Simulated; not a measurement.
LaN: the effect of functional

Crystal: LaN.

```
La N
1.0
     4.51716    0.00000    0.00000
     0.00000    4.51716    0.00000
     0.00000    0.00000    3.80554
La N
2 2
Direct
  0.00000 0.50000 0.73851
  0.50000 0.00000 0.26149
  0.00000 0.00000 0.00000
  0.50000 0.50000 0.00000
```

The cell comes from a database or a generator and needn't be the stable form of this composition.

The cell isn't the ideal one: volume scaled by 1.04.

Alike in all runs:

| Property | Result |
| --- | --- |
| Program | unnamed code |
| Task | single point |
| Potentials or basis | built-in PAW |
| k mesh | 6 × 6 × 7 |
| Occupations | fermi-dirac, width 0.05 eV |
| Spin | no spin polarisation |

```csv
functional,cutoff,gap on the mesh (eV),pressure (GPa),largest force (eV/Å)
r2SCAN,500 eV (not typed: the program's choice for these potentials),2.00,-5.0,0.42
LDA,420 eV (not typed: the program's choice for these potentials),?,?,?
PBEsol,420 eV (not typed: the program's choice for these potentials),1.51,-7.8,0.57
```

What does the run with functional LDA give?

gap on the mesh 1.49 eV; pressure -10.2 GPa; largest force 0.67 eV/Å.

Caveats: odd divisions of the mesh miss points on the zone boundary, where band edges often lie, so the gap on the mesh can be too wide; spin-orbit coupling is left out, which moves the levels of the heavy elements; the PAW data sets come from PBE, with cores solved anew for the run's functional, which leaves a small shift of forces and pressure; the magnetic or orbital state may not be the lowest (some runs).

A k mesh can miss the band edges.

Runs at the PBE level aren't shown here.

Wall times with 4 atoms in the input: LDA single point, 5 s; PBEsol single point, 5.8 s; r2SCAN single point, 9.8 s. They ran on one thread of Intel Xeon at 2.3 GHz. Launch command: `dft run input.yaml --threads 1 --pin off --max-ram 3584MiB --backend cpu --events-out ev --progress --plain --runs-dir out`. The times give a sense of scale, and aren't a controlled comparison. The hosts were shared, and the program was a development build.
